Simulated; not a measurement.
# AlCl3: a relaxation, part 2 of 3

Aim: for AlCl3, find the bulk's equilibrium cell.

DFT PBE, scalar-relativistic, plane waves, PAW. The steps go on from the part before.

**3. Relaxing cell and atoms**

Input file input.yaml:

```yaml
crystal:
  lattice:
    - [2.957, -5.117, 0.0]
    - [2.957, 5.117, 0.0]
    - [-1.92533, 0.0, 5.83875]
  atoms:
    - { symbol: Al, position: [0.8338, 0.1662, 0.0] }
    - { symbol: Al, position: [0.1662, 0.8338, 0.0] }
    - { symbol: Cl, position: [0.06951, 0.42689, 0.7752] }
    - { symbol: Cl, position: [0.57311, 0.93049, 0.2248] }
    - { symbol: Cl, position: [0.93049, 0.57311, 0.2248] }
    - { symbol: Cl, position: [0.42689, 0.06951, 0.7752] }
    - { symbol: Cl, position: [0.2147, 0.2147, 0.2263] }
    - { symbol: Cl, position: [0.7853, 0.7853, 0.7737] }
basis:
  ecutwfc: 420
kpoints:
  mp_grid: { grid: [6, 6, 4] }
hamiltonian:
  xc: pbe
scf:
  occupations: { method: gaussian, width: 0.02 }
output:
  forces: true
  stress: true
  eigenvalues: true
  write_density: true
  write_potential: true
  elf: true
  volumetric_format: npy
relax:
  adjacent_minimum: "off"
  f_tol: 0.005
  max_steps: 80
  cell: { stress_tol: 0.05 }
```

Launch:

```console
$ dft run input.yaml --threads 1 --pin off --max-ram 2560MiB --backend cpu --events-out ev --progress --plain --runs-dir out
```

Log:

```text
Warning: RAYON_NUM_THREADS=1 ignored (pool sized by the plan → 1); use --threads N
Engine: dft, x86_64-unknown-linux-gnu
Pseudopotentials: kind: paw
Pseudopotential: Al, paw, valence charge 3, recommended cutoff 420 eV (normal), Al.paw
Pseudopotential: Cl, paw, valence charge 7, recommended cutoff 420 eV (normal), Cl.paw
Functional definition: PBE
  parameter kappa = 0.804
  parameter beta = 0.06672455060314922
  exchange = pbe_x(kappa = kappa, mu = beta*pi^2/3)
  correlation = pbe_c(beta = beta)
Crystal: 8 atoms, lattice volume = 176.692 Å³
Basis set: ecut = 420 eV, 3431 PW (Γ), exchange–correlation on 80×80×90 points (8 copies of the dense FFT grid, shifted against one another)
Bands: 32, of which v1, the nominal top of the filled ones, is band 24 counted from 1 (23 counted from 0)
Symmetry: 4 space group operations
Space group: C2/m (ITA 12), of the structure as read, at distance tolerance 5.6e-5 Å
k-points: 47 of 144
Non-local potential: Al, projectors of the file, l = 0: 2, l = 1: 2, l = 2: 1
Non-local potential: Cl, projectors of the file, l = 0: 2, l = 1: 2, l = 2: 2
PAW form: soft (Blöchl's): semilocal exchange-correlation on the pseudo side does not see the compensation charge
PAW one-centre angular grid: Al, 110 points (default); XC on 64 Gauss nodes
PAW one-centre angular grid: Cl, 110 points (default); XC on 64 Gauss nodes
Initial density: superposition of atomic densities (neutral atoms: chi_scale 0, normalization atom), corrected by the library's trained network
Initial wavefunctions: pseudopotential atomic-orbital guess
Functional: x = pbe(κ = 0.804, μ = 0.2195149727645171), c = pbe(β = 0.06672455060314922)
SCF iter   1: F=—  HF=-7563.977612 eV  |F-HF|=—  |Δ(HF+E_count)|=         —  Δρ=1.05e-3  dr2=8.24e-4  ethr=1.77e-3  ⟨swp⟩=9.5  Hψ=8792  notcnv=0  defer=3
preconditioner: auto → Resta (q_TF=auto, 2.196 Å⁻¹)  ε∞=3.3  [insulator: Δε(μ)=5.226 eV  Ē_g=12.669 eV  σ=0.020 eV  W_gap=1.00  n_scr=32 (ndim 8)  ℏωp=19.4 eV  f_vac=0.036  D(μ)=0.00/eV (n_scr^D=0)  ε∞_Penn≈3.3]
SCF iter   2: F=—  HF=-7563.978466 eV  |F-HF|=—  |Δ(HF+E_count)|=   8.54e-4  Δρ=6.77e-4  dr2=9.14e-4  ethr=1.72e-6  ⟨swp⟩=2.5  Hψ=3447  notcnv=0  defer=111
SCF iter   3: F=—  HF=-7563.978399 eV  |F-HF|=—  |Δ(HF+E_count)|=   6.68e-5  Δρ=3.72e-4  dr2=2.17e-4  ethr=1.72e-6  ⟨swp⟩=2.3  Hψ=2199  notcnv=0  defer=111
SCF iter   4: F=—  HF=-7563.978575 eV  |F-HF|=—  |Δ(HF+E_count)|=   1.76e-4  Δρ=1.06e-4  dr2=3.39e-5  ethr=4.53e-7  ⟨swp⟩=2.2  Hψ=2334  notcnv=0  defer=111
SCF iter   5: F=—  HF=-7563.978568 eV  |F-HF|=—  |Δ(HF+E_count)|=   7.14e-6  Δρ=3.08e-5  dr2=3.26e-6  ethr=7.06e-8  ⟨swp⟩=2.4  Hψ=2215  notcnv=0  defer=111
SCF iter   6: F=-7563.978568 eV  HF=-7563.978568 eV  |F-HF|=2.24e-8  |Δ(HF+E_count)|=   4.04e-7  Δρ=4.27e-6  dr2=3.82e-8  ethr=2.08e-10  ⟨swp⟩=13.4  Hψ=11907  notcnv=0
SCF 1 converged in 6 iterations: F = -7563.978568 eV  dr2 = 3.82e-8
relax step   1: F+E_penalty+E_count = -7563.97856849 eV  Δ(F+E_penalty+E_count) = +0.000e0 eV  max|allowed force component| = 2.483e-1 eV/Å  Δτ_max = 0.0000 Å  P = +3.071 GPa  Ω = 176.692 Å³  (6 SCF iters, dr2 threshold 1.00e-7 eV, accepted)
Crystal: 8 atoms, lattice volume = 193.747 Å³
Basis set: ecut = 420 eV, 3791 PW (Γ), exchange–correlation on 80×80×90 points (8 copies of the dense FFT grid, shifted against one another)
Initial density: handed on by an earlier stage of this run
Initial wavefunctions: those handed on with the density
iter 1 solved again at ethr=1.24e-4 eV; its pass at ethr=3.10e-3 eV (dr2=5.95e-2 eV) is discarded
SCF iter   1: F=—  HF=-7564.101059 eV  |F-HF|=—  |Δ(HF+E_count)|=         —  Δρ=5.43e-3  dr2=5.67e-2  ethr=1.24e-4  ⟨swp⟩=2.7  Hψ=9105  notcnv=0
preconditioner: auto → Resta (q_TF=auto, 2.162 Å⁻¹)  ε∞=3.2  [insulator: Δε(μ)=5.289 eV  Ē_g=12.466 eV  σ=0.020 eV  W_gap=1.00  n_scr=32 (ndim 8)  ℏωp=18.5 eV  f_vac=0.107  D(μ)=0.00/eV (n_scr^D=0)  ε∞_Penn≈3.2]
SCF iter   2: F=—  HF=-7564.087248 eV  |F-HF|=—  |Δ(HF+E_count)|=   1.38e-2  Δρ=2.67e-3  dr2=1.30e-2  ethr=1.18e-4  ⟨swp⟩=3.0  Hψ=2743  notcnv=0
SCF iter   3: F=—  HF=-7564.084667 eV  |F-HF|=—  |Δ(HF+E_count)|=   2.58e-3  Δρ=4.51e-4  dr2=5.44e-4  ethr=2.71e-5  ⟨swp⟩=3.6  Hψ=3043  notcnv=0
SCF iter   4: F=—  HF=-7564.084869 eV  |F-HF|=—  |Δ(HF+E_count)|=   2.02e-4  Δρ=9.55e-5  dr2=2.77e-5  ethr=1.13e-6  ⟨swp⟩=2.7  Hψ=2483  notcnv=0
SCF iter   5: F=—  HF=-7564.084898 eV  |F-HF|=—  |Δ(HF+E_count)|=   2.89e-5  Δρ=3.44e-5  dr2=4.02e-6  ethr=5.78e-8  ⟨swp⟩=2.0  Hψ=2316  notcnv=0
SCF iter   6: F=-7564.084901 eV  HF=-7564.084900 eV  |F-HF|=3.35e-7  |Δ(HF+E_count)|=   2.15e-6  Δρ=7.10e-6  dr2=1.25e-7  ethr=1.67e-9  ⟨swp⟩=12.3  Hψ=12132  notcnv=0
SCF 2 converged in 6 iterations: F = -7564.084901 eV  dr2 = 1.25e-7
relax step   2: F+E_penalty+E_count = -7564.08490078 eV  Δ(F+E_penalty+E_count) = -1.063e-1 eV  max|allowed force component| = 2.675e-1 eV/Å  Δτ_max = 0.0789 Å  P = +1.115 GPa  Ω = 193.747 Å³  energy of the carried Pulay correction = -1.222e-3 eV  (6 SCF iters, dr2 threshold 8.00e-7 eV, accepted)
Crystal: 8 atoms, lattice volume = 198.058 Å³
Basis set: ecut = 420 eV, 3835 PW (Γ), exchange–correlation on 80×80×90 points (8 copies of the dense FFT grid, shifted against one another)
iter 1 solved again at ethr=1.09e-5 eV; its pass at ethr=3.10e-3 eV (dr2=5.23e-3 eV) is discarded
SCF iter   1: F=—  HF=-7564.121252 eV  |F-HF|=—  |Δ(HF+E_count)|=         —  Δρ=1.46e-3  dr2=5.05e-3  ethr=1.09e-5  ⟨swp⟩=3.4  Hψ=9846  notcnv=0
preconditioner: auto → Resta (q_TF=auto, 2.154 Å⁻¹)  ε∞=3.2  [insulator: Δε(μ)=5.223 eV  Ē_g=12.381 eV  σ=0.020 eV  W_gap=1.00  n_scr=32 (ndim 8)  ℏωp=18.3 eV  f_vac=0.107  D(μ)=0.00/eV (n_scr^D=0)  ε∞_Penn≈3.2]
SCF iter   2: F=—  HF=-7564.120158 eV  |F-HF|=—  |Δ(HF+E_count)|=   1.09e-3  Δρ=7.24e-4  dr2=1.00e-3  ethr=1.05e-5  ⟨swp⟩=2.2  Hψ=2307  notcnv=0
SCF iter   3: F=—  HF=-7564.120054 eV  |F-HF|=—  |Δ(HF+E_count)|=   1.04e-4  Δρ=1.52e-4  dr2=4.53e-5  ethr=2.09e-6  ⟨swp⟩=2.9  Hψ=2777  notcnv=0
SCF iter   4: F=—  HF=-7564.120121 eV  |F-HF|=—  |Δ(HF+E_count)|=   6.66e-5  Δρ=3.52e-5  dr2=2.54e-6  ethr=9.43e-8  ⟨swp⟩=3.0  Hψ=2749  notcnv=0
SCF iter   5: F=-7564.120124 eV  HF=-7564.120124 eV  |F-HF|=2.15e-7  |Δ(HF+E_count)|=   2.96e-6  Δρ=7.89e-6  dr2=1.32e-7  ethr=1.67e-9  ⟨swp⟩=12.5  Hψ=12095  notcnv=0
SCF 3 converged in 5 iterations: F = -7564.120124 eV  dr2 = 1.32e-7
relax step   3: F+E_penalty+E_count = -7564.12012388 eV  Δ(F+E_penalty+E_count) = -3.522e-2 eV  max|allowed force component| = 5.541e-2 eV/Å  Δτ_max = 0.0051 Å  P = -0.088 GPa  Ω = 198.058 Å³  energy of the carried Pulay correction = -1.513e-3 eV  (5 SCF iters, dr2 threshold 8.00e-7 eV, accepted)
[... from here on, the SCF cycles and remarks between the steps are left out ...]
relax step   4: F+E_penalty+E_count = -7564.12559008 eV  Δ(F+E_penalty+E_count) = -5.466e-3 eV  max|allowed force component| = 2.591e-2 eV/Å  Δτ_max = 0.0209 Å  P = -0.027 GPa  Ω = 200.886 Å³  energy of the carried Pulay correction = -1.701e-3 eV  (5 SCF iters, dr2 threshold 1.92e-7 eV, accepted)
relax step   5: F+E_penalty+E_count = -7564.12871613 eV  Δ(F+E_penalty+E_count) = -3.126e-3 eV  max|allowed force component| = 3.252e-3 eV/Å  Δτ_max = 0.0270 Å  P = +0.007 GPa  Ω = 204.481 Å³  energy of the carried Pulay correction = -1.935e-3 eV  (6 SCF iters, dr2 threshold 4.20e-8 eV, accepted)
relax step   6: F+E_penalty+E_count = -7564.12897392 eV  Δ(F+E_penalty+E_count) = -2.578e-4 eV  max|allowed force component| = 5.000e-3 eV/Å  Δτ_max = 0.0105 Å  P = +0.014 GPa  Ω = 206.050 Å³  energy of the carried Pulay correction = -2.036e-3 eV  (7 SCF iters, accepted)
relax step   7: F+E_penalty+E_count = -7564.13686661 eV  Δ(F+E_penalty+E_count) = -7.893e-3 eV  max|allowed force component| = 4.151e-3 eV/Å  Δτ_max = 0.0000 Å  P = +0.064 GPa  Ω = 206.050 Å³  stress off target by 1.31e-1 GPa  SCF on the basis re-selected at this cell (its energy is not comparable with the rows above)  (6 SCF iters)
relax step   8: F+E_penalty+E_count = -7564.13847713 eV  Δ(F+E_penalty+E_count) = -1.611e-3 eV  max|allowed force component| = 6.217e-3 eV/Å  Δτ_max = 0.0208 Å  P = +0.048 GPa  Ω = 209.655 Å³  energy of the carried Pulay correction = -2.509e-4 eV  (6 SCF iters, dr2 threshold 4.29e-8 eV, accepted)
relax step   9: F+E_penalty+E_count = -7564.13880512 eV  Δ(F+E_penalty+E_count) = -3.280e-4 eV  max|allowed force component| = 5.937e-3 eV/Å  Δτ_max = 0.0147 Å  P = +0.023 GPa  Ω = 212.425 Å³  energy of the carried Pulay correction = -4.731e-4 eV  (6 SCF iters, dr2 threshold 1.79e-8 eV, accepted)
relax step  10: F+E_penalty+E_count = -7564.13880514 eV  Δ(F+E_penalty+E_count) = -1.295e-8 eV  max|allowed force component| = 1.118e-3 eV/Å  Δτ_max = 0.0023 Å  P = -0.001 GPa  Ω = 212.908 Å³  energy of the carried Pulay correction = -5.147e-4 eV  (5 SCF iters, dr2 threshold 2.20e-9 eV, accepted)
relax step  11: F+E_penalty+E_count = -7564.13876012 eV  Δ(F+E_penalty+E_count) = +4.501e-5 eV  max|allowed force component| = 1.458e-3 eV/Å  Δτ_max = 0.0041 Å  P = -0.000 GPa  Ω = 213.624 Å³  energy of the carried Pulay correction = -5.779e-4 eV  (7 SCF iters, accepted)
iter 1 solved again at ethr=1.51e-6 eV; its pass at ethr=3.10e-3 eV (dr2=7.24e-4 eV) is discarded
SCF iter   1: F=—  HF=-7564.139325 eV  |F-HF|=—  |Δ(HF+E_count)|=         —  Δρ=2.88e-5  dr2=1.57e-7  ethr=1.51e-6  ⟨swp⟩=3.3  Hψ=13226  notcnv=0
eigensolver tolerance schedule: the retry pair's looser diagonalisation over-reported the residual by 4597.48 of it (diagonalisation noise at an unbounded share of the residual, at the tolerance the schedule requests for it); recorded, not acted on — ethr = c·dr2/N_el stays at c = 1.0e-1
preconditioner: auto → Resta (q_TF=auto, 2.127 Å⁻¹)  ε∞=3.0  [insulator: Δε(μ)=5.293 eV  Ē_g=12.346 eV  σ=0.020 eV  W_gap=1.00  n_scr=32 (ndim 8)  ℏωp=17.6 eV  f_vac=0.179  D(μ)=0.00/eV (n_scr^D=0)  ε∞_Penn≈3.0]
SCF iter   2: F=—  HF=-7564.139483 eV  |F-HF|=—  |Δ(HF+E_count)|=   1.58e-4  Δρ=1.48e-5  dr2=4.00e-8  ethr=3.28e-10  ⟨swp⟩=2.7  Hψ=2768  notcnv=0
SCF iter   3: F=—  HF=-7564.139492 eV  |F-HF|=—  |Δ(HF+E_count)|=   9.10e-6  Δρ=1.07e-6  dr2=6.23e-10  ethr=8.33e-11  ⟨swp⟩=2.0  Hψ=2632  notcnv=0
SCF iter   4: F=-7564.139492 eV  HF=-7564.139492 eV  |F-HF|=1.81e-10  |Δ(HF+E_count)|=   1.42e-8  Δρ=2.62e-7  dr2=6.60e-11  ethr=1.00e-12  ⟨swp⟩=9.0  Hψ=8758  notcnv=0
SCF 12 converged in 4 iterations: F = -7564.139492 eV  dr2 = 6.60e-11
relax step  12: F+E_penalty+E_count = -7564.13949190 eV  Δ(F+E_penalty+E_count) = -7.318e-4 eV  max|allowed force component| = 1.419e-3 eV/Å  Δτ_max = 0.0000 Å  P = +0.001 GPa  Ω = 213.624 Å³  stress off target by 1.42e-2 GPa  SCF on the basis re-selected at this cell (its energy is not comparable with the rows above)  (4 SCF iters)
basis re-selected at this cell: Δ(F+E_penalty+E_count) = -7.318e-4 eV, ΔP = +0.001 GPa vs the last step (what re-selecting the basis moved, of the pressure what is left beyond the Pulay correction that the steps carried, after the strain that the cell walked since its last selection, with what the two solves' SCF thresholds leave and, on support functions, any second-order correction that the steps lacked; it is no measure of the basis error at this ecutwfc). This SCF's stress stands 1.42e-2 GPa from its target on what of the cell is left free (relax.cell.stress_tol is 5.00e-2 GPa) and its largest allowed force component is 1.42e-3 eV/Å (relax.f_tol is 5.00e-3 eV/Å): within both
SCF converged after 4 iterations
Free energy (F): -7564.139492 eV
Harris-Foulkes:  -7564.139492 eV  (|F-HF|=1.81e-10)
Internal energy: -7564.139492 eV  (E = F + TS)
E sigma→0 (E₀):  -7564.139492 eV
Fermi energy:    2.928063 eV
--- Per-component energies (eV) ---
  E_band       = -211.116197
  E_kinetic    = 1017.113729
  E_local      = -2086.834127  (includes V_loc(G=0)·N_el)
  E_nonlocal   = 188.367458
  E_hartree    = 724.667607
  E_xc         = -723.331073
  E_vxc        = -791.769292  (∫ρ·V_xc dr)
  E_paw        = -4889.292044  (= ΣΔE_a)
  E_vpaw       = 12.670248  (= ΣTr[D̂ρ^β])
  E_aug_tail   = 0.000538  (compensation charges beyond the density's cutoff)
  E_ewald      = -1794.831581
  E_smearing   = -0.000000  (= −TS)
  E_closure    = 0.000000  (closes the sum)
  Σ components = -7564.139492   (vs F -7564.139492, Δ=0.00e0)
--- Forces (eV/Å), atoms counted from 1 ---
  atom   1  Al     0.00000000     0.00136082    -0.00000000
  atom   2  Al    -0.00000000    -0.00136082     0.00000000
  atom   3  Cl     0.00012733     0.00023033    -0.00083486
  atom   4  Cl    -0.00012733     0.00023033     0.00083486
  atom   5  Cl    -0.00012733    -0.00023033     0.00083486
  atom   6  Cl     0.00012733    -0.00023033    -0.00083486
  atom   7  Cl     0.00066182     0.00000000     0.00141883
  atom   8  Cl    -0.00066182    -0.00000000    -0.00141883
  max |Σ_I F_I| component: 2.17e-19 eV/Å
--- Stress (GPa, compression-positive) ---
       -0.005364       0.000000       0.001941
        0.000000      -0.005188      -0.000000
        0.001943      -0.000000       0.013996
  P = ⅓ Tr σ = 0.0011 GPa (0.011 kbar)
--- Band table (eV; the first three rows and the last of 47) ---
  k-point 0: bands = ["-14.1543", "-13.1302", "-12.9549", "-12.9546", "-12.6319", "-12.6318", "-5.0200", "-3.7904", "-3.0849", "-2.9315", "-2.9226", "-2.4539", "-2.4275", "-1.1870", "-0.8505", "-0.8366", "-0.8287", "-0.4495", "-0.4440", "-0.1075", "0.0850", "0.1001", "0.1577", "0.1607", "5.5748", "5.7558", "7.5265", "8.5116", "8.6641", "8.8024", "9.2295", "9.4713"]
  k-point 1: bands = ["-14.1471", "-13.1416", "-12.9547", "-12.9546", "-12.6321", "-12.6318", "-5.0197", "-3.7155", "-3.0824", "-2.9299", "-2.9293", "-2.4423", "-2.4403", "-1.1710", "-0.8779", "-0.8380", "-0.8314", "-0.4456", "-0.4428", "-0.2654", "0.0952", "0.0956", "0.1555", "0.1566", "5.7582", "5.8308", "7.4865", "8.6194", "8.6200", "8.8194", "9.3930", "9.4091"]
  k-point 2: bands = ["-14.1397", "-13.1530", "-12.9546", "-12.9544", "-12.6324", "-12.6317", "-5.0194", "-3.6350", "-3.0862", "-2.9287", "-2.9283", "-2.4570", "-2.4273", "-1.1373", "-0.9405", "-0.8464", "-0.8225", "-0.4677", "-0.4495", "-0.3759", "0.0915", "0.1058", "0.1512", "0.1532", "5.7659", "6.0983", "7.4370", "8.4958", "8.7967", "9.0765", "9.2071", "9.4407"]
  k-point 46: bands = ["-13.7528", "-13.4459", "-13.0461", "-12.9385", "-12.7744", "-12.6505", "-4.5374", "-3.8377", "-3.2687", "-2.5670", "-2.4354", "-2.3470", "-2.1542", "-1.3796", "-1.0960", "-1.0316", "-0.9064", "-0.5283", "-0.5193", "-0.3037", "-0.2059", "-0.1795", "0.0005", "0.2206", "5.8142", "6.2552", "7.9622", "8.3016", "8.6225", "8.7415", "9.0286", "9.3288"]
--- Relaxed structure (10 steps of the walk, 10 accepted, 2 SCFs on fresh bases) ---
  F+E_penalty+E_count = -7564.13949190 eV   max|allowed force component| = 1.419e-3 eV/Å   (the final SCF, on the basis selected at the relaxed cell)
  cell:  # Å, volume = 213.6244 Å³
    - [3.014831254840909, -5.2213665570620025, 0.0045577210671027685]
    - [3.014831254840909, 5.2213665570620025, 0.004557721067102215]
    - [-1.9539850071025713, -3.1430433405518204e-16, 6.7824172544879]
  atoms:
    - { symbol: Al, position: [0.8333662899530478, 0.1666337100469522, -5.421010862427522e-19] }
    - { symbol: Al, position: [0.16663371004695218, 0.8333662899530478, -3.2526065174565133e-19] }
    - { symbol: Cl, position: [0.0733260065346209, 0.4364563856611383, 0.802849427548719] }
    - { symbol: Cl, position: [0.5635436143388619, 0.9266739934653793, 0.19715057245128106] }
    - { symbol: Cl, position: [0.9266739934653792, 0.563543614338862, 0.1971505724512811] }
    - { symbol: Cl, position: [0.4364563856611382, 0.07332600653462099, 0.8028494275487189] }
    - { symbol: Cl, position: [0.20031871399069978, 0.20031871399069978, 0.19727878082159758] }
    - { symbol: Cl, position: [0.7996812860093002, 0.7996812860093003, 0.8027212191784023] }
```

Run time: 3.3 min. Hardware: 1 thread of Intel Xeon Platinum 8488C (Sapphire Rapids), shared host; peak memory 0.62 GiB.

Step by step:

| step | energy from step 1 (eV/cell) | largest force component (eV/Å) | pressure (GPa) | volume (Å³) |
| --- | --- | --- | --- | --- |
| 1 | 0.0000 | 0.2483 | 3.07 | 176.69 |
| 2 | -0.1063 | 0.2675 | 1.11 | 193.75 |
| 3 | -0.1416 | 0.0554 | -0.09 | 198.06 |
| 4 | -0.1470 | 0.0259 | -0.03 | 200.89 |
| 5 | -0.1501 | 0.0033 | 0.01 | 204.48 |
| 6 | -0.1504 | 0.0050 | 0.01 | 206.05 |
| 7 | -0.1583 | 0.0042 | 0.06 | 206.05 |
| 8 | -0.1599 | 0.0062 | 0.05 | 209.66 |
| 9 | -0.1602 | 0.0059 | 0.02 | 212.43 |
| 10 | -0.1602 | 0.0011 | 0.00 | 212.91 |
| 11 | -0.1602 | 0.0015 | 0.00 | 213.62 |
| 12 | -0.1609 | 0.0014 | 0.00 | 213.62 |

Step 1 is the start. Steps 7, 12 each repeat the geometry before them on a plane-wave basis chosen anew, so the energy can jump there without any move.

Lengths and angles in the start's conventional setting:

|  | before | after | change |
| --- | --- | --- | --- |
| a (Å) | 5.914 | 6.030 | +2.0 % |
| b (Å) | 10.234 | 10.443 | +2.0 % |
| c (Å) | 6.148 | 7.058 | +14.8 % |
| β (°) | 108.25 | 105.98 | -2.1 % |
| volume (Å³/atom) | 22.09 | 26.70 | +20.9 % |
| shortest distance (Å) | 2.310 | 2.345 | +1.5 % |
| space group (0.01 Å) | C2/m | C2/m | same |

The end holds layers, chains or molecules that no bond joins, and this functional has no dispersion term, so the space between them comes out too large.

Forces and stress were held to the start's 4 operations: a distortion of lower symmetry was not tested.

The maps below are laid out on this run's own conventional cell (a, b, c = 6.030, 10.443, 7.058 Å).

Density in a lattice plane of the grid's cell (edges 6.03 and 10.44 Å, at 0.197 of the third edge), which holds Cl.

Ten even steps from '0' (0.01 e/Å³) to '9' (1.72 e/Å³):
```
14997200000000
01221000024420
00000000278872
00111000285782
01477310147731
02857820011100
02788720000000
00244200122100
00000001499720
00000001670930
00000001499720
00244200122100
02788720000000
02857820011100
01477310147731
00111000285782
00000000278872
01221000024420
14997200000000
16709300000000
```
Columns run along the first of these edges and rows up along the second, over one cell in 14 and 20 even steps from the bottom left corner. Atoms in the plane (fractional): Cl at (0.25, 0.68), Cl at (0.75, 0.18), Cl at (0.25, 0.32), Cl at (0.75, 0.82), Cl at (0.20, 0.00), Cl at (0.70, 0.50).

ELF in the same plane.

Values, 12 rows by 6 columns:
```
0.19 0.83 0.69 0.02 0.84 0.67
0.22 0.11 0.05 0.19 0.81 0.80
0.09 0.85 0.84 0.09 0.85 0.84
0.19 0.81 0.80 0.22 0.11 0.05
0.02 0.84 0.67 0.19 0.83 0.69
0.04 0.01 0.01 0.68 0.36 0.91
0.02 0.84 0.67 0.19 0.83 0.69
0.19 0.81 0.80 0.22 0.11 0.05
0.09 0.85 0.84 0.09 0.85 0.84
0.22 0.11 0.05 0.19 0.81 0.80
0.19 0.83 0.69 0.02 0.84 0.67
0.68 0.36 0.91 0.04 0.01 0.01
```
Columns run along the first of these edges and rows up along the second, over one cell in 6 and 12 even steps from the bottom left corner. Atoms in the plane (fractional): Cl at (0.25, 0.68), Cl at (0.75, 0.18), Cl at (0.25, 0.32), Cl at (0.75, 0.82), Cl at (0.20, 0.00), Cl at (0.70, 0.50).

Both are smooth fields of the valence electrons: close to the nuclei they are not physical.

Outside the cores ELF peaks at 0.91 beside Cl, off the lines to its neighbours, 0.8 Å from Cl; 0.88 on the Cl–Al line, 0.9 Å from Cl; 0.88 in the shell around Cl, 0.8 Å from Cl.

[end of part 2 of 3]
